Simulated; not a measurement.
EuFe2As2:

```
CELL_PARAMETERS angstrom
-1.95310 1.95310 6.06235
1.95310 -1.95310 6.06235
1.95310 1.95310 -6.06235
ATOMIC_POSITIONS crystal
Eu 0.00000 0.00000 0.00000
As 0.63750 0.63750 0.00000
As 0.36250 0.36250 0.00000
Fe 0.75000 0.25000 0.50000
Fe 0.25000 0.75000 0.50000
```

- Program: an electronic-structure code
- Task: relaxation of cell and atoms
- Functional: RPBE
- Dispersion: D4
- Potentials or basis: built-in PAW
- Cutoff: 420 eV (not typed: the program's choice for these potentials)
- k mesh: 10 × 10 × 10
- Occupations: fermi-dirac, width 0.05 eV
- Spin: collinear spin, ferromagnetic start
- Starting moments: [7.0, 0.0, 0.0, 3.0, 3.0] μB

At the start: volume 18.50 Å³/atom.

**Question.** How do energy, volume and symmetry change on relaxing?

**Answer.** It ends after 8 steps and the volume is 17.28 Å³/atom (-6.6 %); space group I4/mmm (No. 139, to 0.05 Å); moment 11.51 μB per cell.

The path:
```
step  energy change (eV)  largest force (eV/Å)  volume (Å³)
   1              0.0000                0.6537        92.50
   2             -0.1571                0.0222        83.75
   3             -0.1719                0.1609        86.13
   4             -0.1742                0.0820        86.70
   5             -0.1756                0.0059        86.37
   6             -0.1758                0.0027        86.34
   7             -0.1760                0.0002        86.38
   8             -0.1733                0.0000        86.38
```

Final structure:
```
CELL_PARAMETERS angstrom
-1.90896 1.90896 5.92588
1.90896 -1.90896 5.92588
1.90896 1.90896 -5.92588
ATOMIC_POSITIONS crystal
Eu 0.00000 0.00000 0.00000
As 0.62689 0.62689 0.00000
As 0.37311 0.37311 0.00000
Fe 0.75000 0.25000 0.50000
Fe 0.25000 0.75000 0.50000
```

Caveat: the plane-wave basis is chosen anew once the cell has moved, so the energies of steps on either side of that aren't comparable; without U or exact exchange the f levels are misplaced, which can close gaps and shift moments and volumes; only a ferromagnetic start was run, and an antiferromagnetic order may lie lower in energy; the PAW data sets come from PBE, with cores solved anew for the run's functional, which leaves a small shift of forces and pressure.

Timing: the RPBE+D4 cell relaxation behind this (5 atoms in its input) took 1.8 min of wall time on 2 threads of AMD EPYC 9R45 (Zen 5), with a peak memory of 1.4 GiB. The command was `dft run input.yaml --threads 2 --pin off --max-ram 5632MiB --backend cpu --events-out ev --progress --plain --runs-dir out`. The host was shared, so the time is rough. The program was a development build.
